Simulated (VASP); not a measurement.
A calculation with VASP 6.6.1 of AlWO4 (ASE script, structure typed inline):

run.py

```python
from ase import Atoms
from ase.calculators.vasp import Vasp
from ase.dft.bandgap import bandgap

atoms = Atoms(
    ['W', 'W', 'Al', 'Al', 'O', 'O', 'O', 'O', 'O', 'O', 'O', 'O'],
    cell=[[4.5345, -2.8525, 0.0], [4.5345, 2.8525, 0.0], [-0.1814465516, 0.0, 4.5373734857]],
    scaled_positions=[[0.7716, 0.2284, 0.0], [0.2284, 0.7716, 0.0], [0.741, 0.741, 0.5142], [0.259, 0.259, 0.4858], [0.5977, 0.5977, 0.8025], [0.4023, 0.4023, 0.1975], [0.8859, 0.8859, 0.2209], [0.1141, 0.1141, 0.7791], [0.3953, 0.9055, 0.3012], [0.0945, 0.6047, 0.6988], [0.6047, 0.0945, 0.6988], [0.9055, 0.3953, 0.3012]],
    pbc=True,
)
calc = Vasp(
    directory='calc',
    xc='lda',
    pp='LDA',
    setups='materialsproject',
    prec='Accurate',
    encut=520,
    ediff=1e-06,
    ismear=0,
    sigma=0.1,
    lreal=False,
    lasph=True,
    nelm=100,
    algo='Fast',
    isif=2,
    lwave=False,
    lcharg=True,
    lelf=True,
    lvhar=True,
    kpts=[6, 6, 6],
    gamma=True,
)
atoms.calc = calc

print('energy (eV):', atoms.get_potential_energy())
print('free energy (eV):', atoms.get_potential_energy(force_consistent=True))
print('forces (eV/A):')
print(atoms.get_forces())
print('stress (eV/A^3, Voigt):', atoms.get_stress())
print('Fermi level (eV):', calc.get_fermi_level())
gap, top, bottom = bandgap(calc)
print('band gap (eV):', gap, 'from (spin, k, band)', top, 'to', bottom)
```

Potentials or basis: VASP PAW LDA potentials, release 64 (W_sv, Al, O).

Run with:

```bash
$ python run.py
```

Write the same calculation in another form: native input, structure from a POSCAR.

As run:

Contents of INCAR:

```
SYSTEM = AlWO4
ALGO = Normal
EDIFF = 1E-6
ENCUT = 520
GGA = CA
ISIF = 2
ISMEAR = 0
LASPH = .TRUE.
LCHARG = .FALSE.
LREAL = .FALSE.
LWAVE = .FALSE.
NBANDS = 53
NELM = 60
PREC = Accurate
SIGMA = 0.1
```

The input KPOINTS:

```
k-points
0
G
  6 6 6
  0 0 0
```

POSCAR

```
AlWO4
5.3571
    0.846446771574     -0.532470926434      0.000000000000
    0.846446771574      0.532470926434      0.000000000000
   -0.033870293928      0.000000000000      0.846983159863
W Al O
2 2 8
Direct
    0.7716000000      0.2284000000      0.0000000000
    0.2284000000      0.7716000000      0.0000000000
    0.7410000000      0.7410000000      0.5142000000
    0.2590000000      0.2590000000      0.4858000000
    0.5977000000      0.5977000000      0.8025000000
    0.4023000000      0.4023000000      0.1975000000
    0.8859000000      0.8859000000      0.2209000000
    0.1141000000      0.1141000000      0.7791000000
    0.3953000000      0.9055000000      0.3012000000
    0.0945000000      0.6047000000      0.6988000000
    0.6047000000      0.0945000000      0.6988000000
    0.9055000000      0.3953000000      0.3012000000
```

Potentials or basis: VASP PAW LDA potentials, release 64 (W_sv, Al, O).

Command:

```console
$ cat potpaw_LDA.64/W_sv/POTCAR potpaw_LDA.64/Al/POTCAR potpaw_LDA.64/O/POTCAR > POTCAR
$ mpirun -np 1 vasp_std > vasp.out
```

Both were run:

|  | ASE script, structure typed inline | native input, structure from a POSCAR |
| --- | --- | --- |
| Pressure | 0.2 GPa | 0.2 GPa |
| Largest force | 0.668 eV/Å | 0.669 eV/Å |
| Band gap on the k mesh | 1.06 eV, indirect (least direct gap 1.11 eV) | 1.06 eV, indirect (least direct gap 1.11 eV) |

Keys that steer only the numerical path or the files written may differ.

Caveat: spin-orbit coupling is left out, which moves the levels of the heavy elements.

Of two timed runs behind this (LDA single point; inputs of 12 atoms), the shorter needed 8.9 min of wall time and the longer 10 min, on one MPI rank of AMD EPYC 7R43 (Zen 3). The hosts were shared with other jobs, which can slow a run.
